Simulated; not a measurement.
# Yb (P6_3/mmc): equation of state

Aim: energy against volume of Yb in PBE, for its equilibrium volume and stiffness.

Program: an electronic-structure code. These are calculated values, not measurements. Logs are shortened: lines on timing, memory, paths and dates and some standing lists are left out, and cuts for length are marked.

## (1) The structure

The structure is hexagonal, space group P6_3/mmc (No. 194). The conventional cell has a = 3.880 Å, b = 3.880 Å, c = 6.386 Å, α = 90.00°, β = 90.00°, γ = 120.00°. Yb (site symmetry -6m2) has 12 Yb at 3.88 to 3.90 Å as nearest neighbours.

This isn't the form of Yb at room conditions, which is fcc.

## (2) Equation of state, PBE, collinear spin, ferromagnetic start

Potentials or basis: all-electron LAPW, scalar-relativistic.

This step only gathers the single runs of the series.

Results:

- Equilibrium volume: 35.24 Å³/atom (rough: see the caveat)
- Bulk modulus at fixed shape and positions: 17.0 GPa (rough)

Energy against volume, from the lowest point:
| volume (Å³/atom) | energy (meV/atom) |
| --- | --- |
| 39.128 | 0.00 |
| 39.961 | 8.41 |
| 40.793 | 18.01 |
| 41.626 | 28.68 |
| 42.458 | 40.31 |
| 43.291 | 52.82 |
| 44.123 | 66.11 |

Caveat: the minimum lies near or beyond the end of the volumes run; the cell was scaled at fixed shape and fractional positions, which overstates the stiffness of a crystal with free parameters, most of all of layers and chains; the starting moments weren't kept. The state reached can hang on the start; a lower one may exist.

The PBE equation of state behind this (2 atoms in its input) needed 9.5 min (wall time) on 2 threads of Intel Xeon at 2.5 GHz (Skylake/Cascade Lake). The host was shared, and the program was a development build.
